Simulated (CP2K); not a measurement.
# SrFeO3 (Pm-3m) in CP2K: further runs

The runs below take SrFeO3 through band structure, with LDA, r2SCAN.

All numbers are computed with CP2K 2026.2; they aren't measurements. Logs are shortened: lines on timing, memory, paths and dates and some standing lists are left out, and cuts for length are marked.

### Step 1. Starting point

The structure is cubic, space group Pm-3m (No. 221). Conventional cell: a = 3.829 Å, b = 3.829 Å, c = 3.829 Å, α = 90.00°, β = 90.00°, γ = 90.00°. Sr (site symmetry m-3m) has 12 O at 2.71 Å as nearest neighbours. Fe (site symmetry m-3m) is surrounded by 6 O at 1.91 Å. Around O (site symmetry 4/mmm) lie 2 Fe at 1.91 Å.

The cell is a database's computed one.

### Step 2. Band structure, LDA, collinear spin, ferromagnetic start

Input file srfeo3_bands.inp:

```
&GLOBAL
  PROJECT srfeo3_bands
  RUN_TYPE ENERGY_FORCE
  PRINT_LEVEL LOW
&END GLOBAL
&FORCE_EVAL
  METHOD QS
  STRESS_TENSOR ANALYTICAL
  &DFT
    BASIS_SET_FILE_NAME BASIS_MOLOPT_UZH
    POTENTIAL_FILE_NAME GTH_POTENTIALS
    UKS T
    MULTIPLICITY 5
    &MGRID
      CUTOFF 600
      REL_CUTOFF 60
      NGRIDS 4
    &END MGRID
    &QS
      METHOD GPW
      EPS_DEFAULT 1.0E-10
    &END QS
    &KPOINTS
      SCHEME MONKHORST-PACK 7 7 7
      GAMMA_CENTERED T
      SYMMETRY T
      SYMMETRY_BACKEND SPGLIB
    &END KPOINTS
    &SCF
      SCF_GUESS ATOMIC
      EPS_SCF 1.0E-6
      MAX_SCF 150
      ADDED_MOS 19 23
      CHOLESKY OFF
      EPS_EIGVAL 1.0E-7
      &DIAGONALIZATION ON
        ALGORITHM STANDARD
      &END DIAGONALIZATION
      &MIXING ON
        METHOD PULAY_MIXING
        ALPHA 0.4
        BETA 1.5
        NBUFFER 6
      &END MIXING
      &SMEAR ON
        METHOD FERMI_DIRAC
        ELECTRONIC_TEMPERATURE [K] 116.045
      &END SMEAR
    &END SCF
    &XC
      &XC_FUNCTIONAL
        &LDA_X
        &END LDA_X
        &LDA_C_PW
        &END LDA_C_PW
      &END XC_FUNCTIONAL
    &END XC
    &PRINT
      &KPOINTS ON
      &END KPOINTS
      &MULLIKEN ON
      &END MULLIKEN
      &MO ON
        ENERGIES T
        OCCUPATION_NUMBERS T
        &EACH
          QS_SCF 0
        &END EACH
        ADD_LAST NUMERIC
      &END MO
      &BAND_STRUCTURE
        FILE_NAME bands.bs
        ADDED_MOS 4
        &KPOINT_SET
          UNITS B_VECTOR
          NPOINTS 8
          SPECIAL_POINT GAMMA 0.00000000 0.00000000 0.00000000
          SPECIAL_POINT X 0.00000000 0.50000000 0.00000000
          SPECIAL_POINT M 0.50000000 0.50000000 0.00000000
          SPECIAL_POINT GAMMA 0.00000000 0.00000000 0.00000000
          SPECIAL_POINT R 0.50000000 0.50000000 0.50000000
          SPECIAL_POINT X 0.00000000 0.50000000 0.00000000
        &END KPOINT_SET
        &KPOINT_SET
          UNITS B_VECTOR
          NPOINTS 8
          SPECIAL_POINT M 0.50000000 0.50000000 0.00000000
          SPECIAL_POINT R 0.50000000 0.50000000 0.50000000
        &END KPOINT_SET
      &END BAND_STRUCTURE
    &END PRINT
  &END DFT
  &SUBSYS
    &CELL
      A 3.8288137933 0.0000000000 0.0000000000
      B 0.0000000000 3.8288137933 0.0000000000
      C 0.0000000000 0.0000000000 3.8288137933
      PERIODIC XYZ
    &END CELL
    &COORD
      SCALED
      Sr  0.0000000000 0.0000000000 0.0000000000
      Fe  0.5000000000 0.5000000000 0.5000000000
      O   0.5000000000 0.5000000000 0.0000000000
      O   0.5000000000 0.0000000000 0.5000000000
      O   0.0000000000 0.5000000000 0.5000000000
    &END COORD
    &KIND Sr
      BASIS_SET TZVP-MOLOPT-PBE-GTH-q10
      POTENTIAL GTH-PADE-q10
    &END KIND
    &KIND Fe
      BASIS_SET TZVP-MOLOPT-PBE-GTH-q16
      POTENTIAL GTH-PADE-q16
      MAGNETIZATION 3.0
    &END KIND
    &KIND O
      BASIS_SET TZVP-MOLOPT-PBE-GTH-q6
      POTENTIAL GTH-PADE-q6
    &END KIND
    &PRINT
      &ATOMIC_COORDINATES ON
      &END ATOMIC_COORDINATES
      &CELL ON
      &END CELL
    &END PRINT
  &END SUBSYS
  &PRINT
    &FORCES ON
    &END FORCES
    &STRESS_TENSOR ON
    &END STRESS_TENSOR
  &END PRINT
&END FORCE_EVAL
```

Potentials or basis: GTH_POTENTIALS Sr GTH-PADE-q10, Fe GTH-PADE-q16, O GTH-PADE-q6; TZVP-MOLOPT-PBE-GTH basis.

The run is started by

```
$ OMP_NUM_THREADS=1 mpirun -n 4 cp2k.psmp -i srfeo3_bands.inp -o srfeo3_bands.out
```

srfeo3_bands.out:

```text

 CP2K| version string:                                       CP2K version 2026.2
 CP2K| Input file name                                          srfeo3_bands.inp

 GLOBAL| Force Environment number                                              1
 GLOBAL| Basis set file name                                    BASIS_MOLOPT_UZH
 GLOBAL| Potential file name                                      GTH_POTENTIALS
 GLOBAL| MM Potential file name                                     MM_POTENTIAL
 GLOBAL| Coordinate file name                                      __STD_INPUT__
 GLOBAL| Method name                                                        CP2K
 GLOBAL| Project name                                               srfeo3_bands
 GLOBAL| Run type                                                   ENERGY_FORCE
 GLOBAL| FFT library                                                       FFTW3
 GLOBAL| Diagonalization library                                       ScaLAPACK
 GLOBAL| Cholesky decomposition library                                ScaLAPACK
 GLOBAL| DGEMM library                                                      BLAS
 GLOBAL| Direct generalized diagonalization requested                          F
 GLOBAL| Matrix multiplication library                                 ScaLAPACK
 GLOBAL| Global print level                                                  LOW
 GLOBAL| Total number of message passing processes                             4
 GLOBAL| Number of threads for this process                                    1
 GLOBAL| CPU model name                                                  UNKNOWN

 CELL| Volume [angstrom^3]:                                            56.129702
 CELL| Vector a [angstrom]:       3.829     0.000     0.000   |a| =     3.828814
 CELL| Vector b [angstrom]:       0.000     3.829     0.000   |b| =     3.828814
 CELL| Vector c [angstrom]:       0.000     0.000     3.829   |c| =     3.828814
 CELL| Angle (b,c), alpha [degree]:                                    90.000000
 CELL| Angle (a,c), beta  [degree]:                                    90.000000
 CELL| Angle (a,b), gamma [degree]:                                    90.000000
 CELL| Numerically orthorhombic:                                             YES
 CELL| Periodicity                                                           XYZ

 CELL_REF| Volume [angstrom^3]:                                        56.129702
 CELL_REF| Vector a [angstrom     3.829     0.000     0.000   |a| =     3.828814
 CELL_REF| Vector b [angstrom     0.000     3.829     0.000   |b| =     3.828814
 CELL_REF| Vector c [angstrom     0.000     0.000     3.829   |c| =     3.828814
 CELL_REF| Angle (b,c), alpha [degree]:                                90.000000
 CELL_REF| Angle (a,c), beta  [degree]:                                90.000000
 CELL_REF| Angle (a,b), gamma [degree]:                                90.000000
 CELL_REF| Numerically orthorhombic:                                         YES
 CELL_REF| Periodicity                                                       XYZ

[... 8 lines left out ...]
 TOTAL NUMBERS AND MAXIMUM NUMBERS

  Total number of            - Atomic kinds:                                   3
                             - Atoms:                                          5
                             - Shell sets:                                     5
                             - Shells:                                        39
                             - Primitive Cartesian functions:                 27
                             - Cartesian basis functions:                    111
                             - Spherical basis functions:                    101

  Maximum angular momentum of- Orbital basis functions:                        3
                             - Local part of the GTH pseudopotential:          2
                             - Non-local part of the GTH pseudopotential:      3

 MODULE QUICKSTEP: ATOMIC COORDINATES IN ANGSTROM

   Atom Kind Element         X             Y             Z       Z(eff)     Mass
      1    1 Sr   38      0.000000      0.000000      0.000000  10.0000  87.6200
      2    2 Fe   26      1.914407      1.914407      1.914407  16.0000  55.8450
      3    3 O     8      1.914407      1.914407      0.000000   6.0000  15.9994
      4    3 O     8      1.914407      0.000000      1.914407   6.0000  15.9994
      5    3 O     8      0.000000      1.914407      1.914407   6.0000  15.9994

 SCF PARAMETERS         Density guess:                                    ATOMIC
                        --------------------------------------------------------
                        max_scf:                                             150
                        max_scf_history:                                       0
                        max_diis:                                              4
[... 5 lines left out ...]
                        --------------------------------------------------------
                        level_shift [a.u.]:                             0.000000
                        added MOs                                        19   23
[... 63 lines left out ...]
 SCF WAVEFUNCTION OPTIMIZATION

  Step     Update method      Time    Convergence         Total energy    Change
  ------------------------------------------------------------------------------
     1 NoMix/Diag. 0.40E+00    5.3     1.14765811      -203.2712497719 -2.03E+02
     2 Pulay/Diag. 0.40E+00    4.4     0.28851018      -203.5073450899 -2.36E-01
     3 Pulay/Diag. 0.40E+00    3.9     0.10088258      -202.1989132265  1.31E+00
     4 Pulay/Diag. 0.40E+00    3.7     0.01811629      -202.7358622435 -5.37E-01
     5 Pulay/Diag. 0.40E+00    3.7     0.02143966      -202.2918834023  4.44E-01
     6 Pulay/Diag. 0.40E+00    3.7     0.00483983      -202.5892857428 -2.97E-01
     7 Pulay/Diag. 0.40E+00    3.9     0.00228391      -202.5093224094  8.00E-02
     8 Pulay/Diag. 0.40E+00    3.9     0.00062170      -202.5314806319 -2.22E-02
     9 Pulay/Diag. 0.40E+00    3.7     0.00028690      -202.5289609019  2.52E-03
    10 Pulay/Diag. 0.40E+00    3.4     0.00009504      -202.5255095170  3.45E-03
    11 Pulay/Diag. 0.40E+00    3.4     0.00024042      -202.5254396837  6.98E-05
    12 Pulay/Diag. 0.40E+00    3.4     0.00008706      -202.5244094336  1.03E-03
    13 Pulay/Diag. 0.40E+00    3.5     0.00007948      -202.5255695964 -1.16E-03
    14 Pulay/Diag. 0.40E+00    3.5     0.00002650      -202.5263749605 -8.05E-04
    15 Pulay/Diag. 0.40E+00    4.2     0.00002344      -202.5261312528  2.44E-04
    16 Pulay/Diag. 0.40E+00    3.4     0.00000519      -202.5258783564  2.53E-04
    17 Pulay/Diag. 0.40E+00    3.4     0.00000261      -202.5259244083 -4.61E-05
    18 Pulay/Diag. 0.40E+00    3.5     0.00000151      -202.5259303028 -5.89E-06
    19 Pulay/Diag. 0.40E+00    3.4     0.00000088      -202.5259462865 -1.60E-05

  *** SCF run converged in    19 steps ***

  Electronic density on regular grids:        -43.9999999985        0.0000000015
  Core density on regular grids:               43.9999999982       -0.0000000018
  Total charge density on r-space grids:       -0.0000000003
  Total charge density g-space grids:          -0.0000000003

  Overlap energy of the core charge distribution:               0.00000000000002
  Self energy of the core charge distribution:               -382.40631698773285
  Core Hamiltonian energy:                                    103.77280647038066
  Hartree energy:                                             103.84013155521642
  Exchange-correlation energy:                                -27.73253802505148
  Electronic entropic energy:                                  -0.00002929928261
  Fermi energy:                                                 0.29970824337411

  Total energy:                                              -202.52594628646906
  Total energy (extrapolated to T->0):                       -202.52593163682775

 MO| ALPHA EIGENVALUES AND OCCUPATION NUMBERS FOR K POINT 1
 MO|
 MO|  Index      Eigenvalue [a.u.]        Eigenvalue [eV]             Occupation
 MO|      1              -3.006928             -81.822679               1.000000
 MO|      2              -1.746237             -47.517528               1.000000
 MO|      3              -1.746216             -47.516959               1.000000
 MO|      4              -1.746216             -47.516959               1.000000
 MO|      5              -0.917564             -24.968187               1.000000
 MO|      6              -0.337291              -9.178161               1.000000
[... 480 lines left out ...]
 MO|     42               1.242312              33.805041               0.000000
 MO|     43               1.327047              36.110777               0.000000
 MO| Sum:                                                              20.000000
 MO| E(Fermi):            0.299708 a.u.          8.155476 eV
 MO| Band gap:            0.063428 a.u.          1.725976 eV

  Integrated spin density:                                          3.8192419048
  Integrated absolute spin density:                                 3.8370025742

 !-----------------------------------------------------------------------------!
                     Mulliken Population Analysis

 #  Atom  Element  Kind  Atomic population (alpha,beta) Net charge  Spin moment
       1     Sr       1         4.239265     4.210377     1.550358     0.028888
       2     Fe       2         8.897279     5.697123     1.405598     3.200156
       3     O        3         3.591026     3.394293    -0.985319     0.196733
       4     O        3         3.591026     3.394293    -0.985318     0.196733
       5     O        3         3.591026     3.394293    -0.985319     0.196733
 # Total charge and spin       23.909621    20.090379    -0.000000     3.819242

 !-----------------------------------------------------------------------------!

 KPOINTS| Band Structure Calculation
 KPOINTS| Number of k-point sets                                               2
 KPOINTS| Number of added MOs/bands                                            4
 KPOINTS| Number of k-points in set    1                                      41
 KPOINTS| In units of b-vector [2pi/Bohr]
 KPOINTS| Special point     1       GAMMA     0.000000     0.000000     0.000000
 KPOINTS| Special point     2           X     0.000000     0.500000     0.000000
 KPOINTS| Special point     3           M     0.500000     0.500000     0.000000
 KPOINTS| Special point     4       GAMMA     0.000000     0.000000     0.000000
 KPOINTS| Special point     5           R     0.500000     0.500000     0.500000
 KPOINTS| Special point     6           X     0.000000     0.500000     0.000000
 KPOINTS| Number of k-points in set    2                                       9
 KPOINTS| In units of b-vector [2pi/Bohr]
 KPOINTS| Special point     1           M     0.500000     0.500000     0.000000
 KPOINTS| Special point     2           R     0.500000     0.500000     0.500000

 ENERGY| Total FORCE_EVAL ( QS ) energy [hartree]           -202.525949737548899

 FORCES| Atomic forces [hartree/bohr]
 FORCES|   Atom     x               y               z               |f|
 FORCES|      1  1.13340708E-10  1.14016855E-10  1.12351663E-10   1.96134789E-10
 FORCES|      2 -1.85082306E-08 -1.85087731E-08 -1.85094369E-08   3.20582055E-08
 FORCES|      3 -5.69453909E-10 -5.68680916E-10  6.64585266E-10   1.04371898E-09
 FORCES|      4 -5.68944157E-10  6.60359511E-10 -5.69711406E-10   1.04131802E-09
 FORCES|      5  6.60922938E-10 -5.69297734E-10 -5.70157574E-10   1.04211261E-09
 FORCES| Sum    -1.88723650E-08 -1.88723754E-08 -1.88723690E-08
 FORCES| Total atomic force                                       3.26879033E-08

 STRESS| Analytical stress tensor [bar]
 STRESS|                        x                   y                   z
 STRESS|      x       -7.92942628795E+04   4.64628070752E-03   4.64824005170E-03
 STRESS|      y        4.64628070752E-03  -7.92942699100E+04   4.64814106250E-03
 STRESS|      z        4.64824005170E-03   4.64814106250E-03  -7.92942621721E+04
 STRESS| 1/3 Trace                                            -7.92942649872E+04
 STRESS| Determinant                                          -4.98569071113E+14

 STRESS| Eigenvectors and eigenvalues of the analytical stress tensor [bar]
 STRESS|                        1                   2                   3
 STRESS| Eigenvalues  -7.92942728073E+04  -7.92942671791E+04  -7.92942549752E+04
 STRESS|      x          -0.302941547570     -0.716672993424      0.628176917160
 STRESS|      y           0.914714727921     -0.033686540155      0.402693659668
 STRESS|      z          -0.267438563562      0.696595318323      0.665756394795
```

Wall time 81 s (4 MPI ranks of Arm Neoverse V1, shared host).

What came out:

```
Free energy      : -5511.0114 eV
Pressure         : -7.9 GPa
Net moment       : 3.82 μB per cell
Absolute moment  : 3.84 μB per cell
Site moments     : Sr +0.03; Fe +3.20; O +0.20 μB
Mulliken charges : Sr +1.55; Fe +1.41; O -0.99 e
```

Caveat: Mulliken charges move with the basis; the basis of atomic orbitals isn't converged, which shifts pressures, moduli and gaps; a cell with one magnetic atom can't hold antiferromagnetic order, which such compounds often take.

### Step 3. Band structure, r2SCAN, collinear spin, ferromagnetic start

Changes to srfeo3_bands.inp since step 2:

```diff
@@ -10,3 +10,3 @@
     BASIS_SET_FILE_NAME BASIS_MOLOPT_UZH
-    POTENTIAL_FILE_NAME GTH_POTENTIALS
+    POTENTIAL_FILE_NAME POTENTIAL_UZH
     UKS T
@@ -14,3 +14,3 @@
     &MGRID
-      CUTOFF 600
+      CUTOFF 1300
       REL_CUTOFF 60
@@ -20,3 +20,3 @@
       METHOD GPW
-      EPS_DEFAULT 1.0E-10
+      EPS_DEFAULT 1.0E-9
     &END QS
@@ -46,3 +46,3 @@
         METHOD FERMI_DIRAC
-        ELECTRONIC_TEMPERATURE [K] 116.045
+        ELECTRONIC_TEMPERATURE [K] 580.226
       &END SMEAR
@@ -51,6 +51,6 @@
       &XC_FUNCTIONAL
-        &LDA_X
-        &END LDA_X
-        &LDA_C_PW
-        &END LDA_C_PW
+        &MGGA_X_R2SCAN
+        &END MGGA_X_R2SCAN
+        &MGGA_C_R2SCAN
+        &END MGGA_C_R2SCAN
       &END XC_FUNCTIONAL
@@ -75,3 +75,3 @@
           UNITS B_VECTOR
-          NPOINTS 8
+          NPOINTS 10
           SPECIAL_POINT GAMMA 0.00000000 0.00000000 0.00000000
@@ -85,3 +85,3 @@
           UNITS B_VECTOR
-          NPOINTS 8
+          NPOINTS 10
           SPECIAL_POINT M 0.50000000 0.50000000 0.00000000
@@ -108,8 +108,8 @@
     &KIND Sr
-      BASIS_SET TZVP-MOLOPT-PBE-GTH-q10
-      POTENTIAL GTH-PADE-q10
+      BASIS_SET TZVP-MOLOPT-SCAN-GTH-q10
+      POTENTIAL GTH-SCAN-q10
     &END KIND
     &KIND Fe
-      BASIS_SET TZVP-MOLOPT-PBE-GTH-q16
-      POTENTIAL GTH-PADE-q16
+      BASIS_SET TZVP-MOLOPT-SCAN-GTH-q16
+      POTENTIAL GTH-SCAN-q16
       MAGNETIZATION 3.0
@@ -117,4 +117,4 @@
     &KIND O
-      BASIS_SET TZVP-MOLOPT-PBE-GTH-q6
-      POTENTIAL GTH-PADE-q6
+      BASIS_SET TZVP-MOLOPT-SCAN-GTH-q6
+      POTENTIAL GTH-SCAN-q6
     &END KIND
```

Potentials or basis: POTENTIAL_UZH Sr GTH-SCAN-q10, Fe GTH-SCAN-q16, O GTH-SCAN-q6; TZVP-MOLOPT-SCAN-GTH basis.

The run is started by

```
$ OMP_NUM_THREADS=1 mpirun -n 4 cp2k.psmp -i srfeo3_bands.inp -o srfeo3_bands.out
```

Run time: 2.9 min. Hardware: 4 MPI ranks of Arm Neoverse V1, shared host.

It converged, with:

```yaml
Free_energy: -5510.0724 eV
Pressure: 2.0 GPa
Net_moment: 4.00 μB per cell
Absolute_moment: 4.16 μB per cell
Site_moments: Sr +0.09; Fe +3.52; O +0.13 μB
Mulliken_charges: Sr +1.51; Fe +1.35; O -0.95 e
```

Caveat: Mulliken charges move with the basis; the basis of atomic orbitals isn't converged, which shifts pressures, moduli and gaps; a cell with one magnetic atom can't hold antiferromagnetic order, which such compounds often take.
